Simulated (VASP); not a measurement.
# TmS (Fm-3m) in VASP: further runs, part 2 of 2

VASP 6.6.1.

### 4 Single point, TPSSh, collinear spin, ferrimagnetic start (volume scaled by 1.04)

run.py

```python
from ase.calculators.vasp import Vasp
from ase.dft.bandgap import bandgap
from ase.io import read

atoms = read('POSCAR')
atoms.set_initial_magnetic_moments([2.0, -1.0, 0.0, 0.0])
calc = Vasp(
    directory='calc',
    pp='PBE',
    setups={'base': 'minimal', 'Tm': '_3'},
    prec='Accurate',
    encut=600,
    ediff=1e-06,
    ismear=-1,
    sigma=0.02,
    lreal=False,
    lasph=True,
    nelm=100,
    algo='Normal',
    isif=2,
    lwave=False,
    lcharg=True,
    ispin=2,
    lorbit=11,
    lmaxmix=6,
    metagga='TPSS',
    lhfcalc=True,
    aexx=0.1,
    lmixtau=True,
    precfock='Fast',
    hfrcut=-1,
    lelf=True,
    lvhar=True,
    isym=0,
    kpts=[2, 2, 2],
    gamma=True,
)
atoms.calc = calc

print('energy (eV):', atoms.get_potential_energy())
print('free energy (eV):', atoms.get_potential_energy(force_consistent=True))
print('forces (eV/A):')
print(atoms.get_forces())
print('stress (eV/A^3, Voigt):', atoms.get_stress())
print('Fermi level (eV):', calc.get_fermi_level())
print('moment (muB):', atoms.get_magnetic_moment())
print('site moments (muB):', atoms.get_magnetic_moments())
gap, top, bottom = bandgap(calc)
print('band gap (eV):', gap, 'from (spin, k, band)', top, 'to', bottom)
```

POSCAR

```
TmS
1.0
    0.0000000000      2.7389521701      2.7389521701
    2.7389521701      0.0000000000      2.7389521701
    5.4779043402      5.4779043402      0.0000000000
Tm S
2 2
Direct
    0.5000000000      0.5000000000      0.2500000000
    0.5000000000      0.5000000000      0.7500000000
    0.0000000000      0.0000000000      0.0000000000
    0.0000000000      0.0000000000      0.5000000000
```

Potentials or basis: VASP PAW PBE potentials, release 64 (Tm_3, S), 4f in core.

Run with:

```sh
> python run.py
```

Output:

```text
energy (eV): -41.63907421
free energy (eV): -41.63908254
forces (eV/A):
[[ 0.0046873   0.00770175  0.0008493 ]
 [-0.00461314 -0.00767283 -0.00092594]
 [ 0.15522141  0.06512135 -0.06516772]
 [-0.15529557 -0.06515027  0.06524435]]
stress (eV/A^3, Voigt): [ 0.02778942  0.02448954  0.02450545  0.01583896  0.01469217 -0.01469399]
Fermi level (eV): 6.12890572
moment (muB): 0.2472704
site moments (muB): [ 0.15  -0.015  0.005  0.005]
band gap (eV): 0.0 from (spin, k, band) (None, None, None) to (None, None, None)
```

OUTCAR:

```text
AEXX = 0.100000
   ENCUT = 600.000000
   EDIFF = 1.00e-06
   METAGGA = TPSS
   PREC = Accurate
   PRECFOCK = Fast
   ISIF = 2
   ISMEAR = -1
   ISPIN = 2
   ISYM = 0
   LORBIT = 11
   NELM = 100
   LASPH = .TRUE.
   LHFCALC = .TRUE.
   LREAL = .FALSE.

 ion  position               nearest neighbor table
   1  0.500  0.500  0.250-   3 2.74   3 2.74   4 2.74   3 2.74   4 2.74   4 2.74
   2  0.500  0.500  0.750-   4 2.74   3 2.74   4 2.74   3 2.74   4 2.74   3 2.74
   3  0.000  0.000  0.000-   2 2.74   1 2.74   2 2.74   1 2.74   2 2.74   1 2.74
   4  0.000  0.000  0.500-   1 2.74   1 2.74   2 2.74   1 2.74   2 2.74   2 2.74

IMPORTANT INFORMATION: All symmetrisations will be switched off!
NOSYMM: (Re-)initialisation of all symmetry stuff for point group C_1.

----------------------------------------------------------------------------------------

                                     Primitive cell

  volume of cell :      82.1889

[... 517 lines left out ...]
  Direction    XX          YY          ZZ          XY          YZ          ZX
  --------------------------------------------------------------------------------------
  -------------------------------------------------------------------------------------
  Total       -2.2839820     -2.0127679     -2.0140759      1.2076830     -1.3017864     -1.2075331
  in kB      -44.5235647    -39.2365624    -39.2620600     23.5423707    -25.3768071    -23.5394493
  external PRESSURE =     -41.0073957 kB  Pullay stress =       0.0000000 kB

 VOLUME and BASIS-vectors are now :
 -----------------------------------------------------------------------------
  energy-cutoff  :      600.00
  volume of cell :       82.19
      direct lattice vectors                 reciprocal lattice vectors
     0.000000000  2.738952170  2.738952170    -0.182551563  0.182551563  0.182551563
     2.738952170  0.000000000  2.738952170     0.182551563 -0.182551563  0.182551563
     5.477904340  5.477904340  0.000000000     0.091275782  0.091275782 -0.091275782

 POSITION                                       TOTAL-FORCE (eV/Angst)
 -----------------------------------------------------------------------------------
      2.73895      2.73895      2.73895         0.004687      0.007702      0.000849
      5.47790      5.47790      2.73895        -0.004613     -0.007673     -0.000926
      0.00000      0.00000      0.00000         0.155221      0.065121     -0.065168
      2.73895      2.73895      0.00000        -0.155296     -0.065150      0.065244
 -----------------------------------------------------------------------------------
    total drift:                                0.000055      0.000098      0.000082

  FREE ENERGIE OF THE ION-ELECTRON SYSTEM (eV)
  ---------------------------------------------------
  free  energy   TOTEN  =       -41.6390825361 eV

  energy  without entropy=      -41.6390658814  energy(sigma->0) =      -41.63907421

 total charge

# of ion       s       p       d       tot
------------------------------------------
    1        0.308   6.724   1.212   8.243
    2        0.306   6.700   1.288   8.295
    3        1.291   2.516   0.000   3.807
    4        1.291   2.516   0.000   3.806
--------------------------------------------------
tot          3.195  18.455   2.500  24.151

 magnetization (x)

# of ion       s       p       d       tot
------------------------------------------
    1        0.008   0.007   0.135   0.150
    2       -0.001  -0.002  -0.012  -0.015
    3        0.000   0.004   0.000   0.005
    4        0.000   0.005   0.000   0.005
--------------------------------------------------
tot          0.007   0.014   0.123   0.144
```

INCAR:

```text
AEXX = 0.100000
ENCUT = 600.000000
SIGMA = 0.020000
HFRCUT = -1.000000
EDIFF = 1.00e-06
ALGO = Normal
METAGGA = TPSS
PREC = Accurate
PRECFOCK = Fast
ISIF = 2
ISMEAR = -1
ISPIN = 2
ISYM = 0
LMAXMIX = 6
LORBIT = 11
NELM = 100
LASPH = .TRUE.
LCHARG = .TRUE.
LELF = .TRUE.
LHFCALC = .TRUE.
LVHAR = .TRUE.
LWAVE = .FALSE.
LMIXTAU = .TRUE.
LREAL = .FALSE.
MAGMOM = 1*2.0000 1*-1.0000 2*0.0000
```

Run time: 4.1 min. Hardware: 1 thread of Intel Xeon 6975P-C (Granite Rapids), shared host; peak memory 0.33 GiB.

These settings aren't checked as converged (typed here: k = 2 × 2 × 2; ISYM = 0): the numbers below hold their error.

What came out:

```yaml
Free_energy: -41.6391 eV
Pressure: -4.1 GPa
Band_gap_on_the_k_mesh: none (metal or under the smearing width)
Net_moment: 0.25 μB per cell
Site_moments: Tm +0.15, -0.01; S +0.01 μB
Valence_electrons_inside_the_program's_atomic_spheres: Tm 8.24, 8.29; S 3.81
```

Caveat: the k mesh is coarse (spacing up to 0.99 Å⁻¹), so the values aren't converged, least of all with exact exchange; the magnetic or orbital state may not be the lowest; the result breaks the symmetry of the cell; the PAW data sets were made with another functional, which shifts forces and pressure a little; spin-orbit coupling is left out, which moves the levels of the heavy elements; the 4f electrons are frozen in the core as for a trivalent ion, so they carry no moment and show no levels.
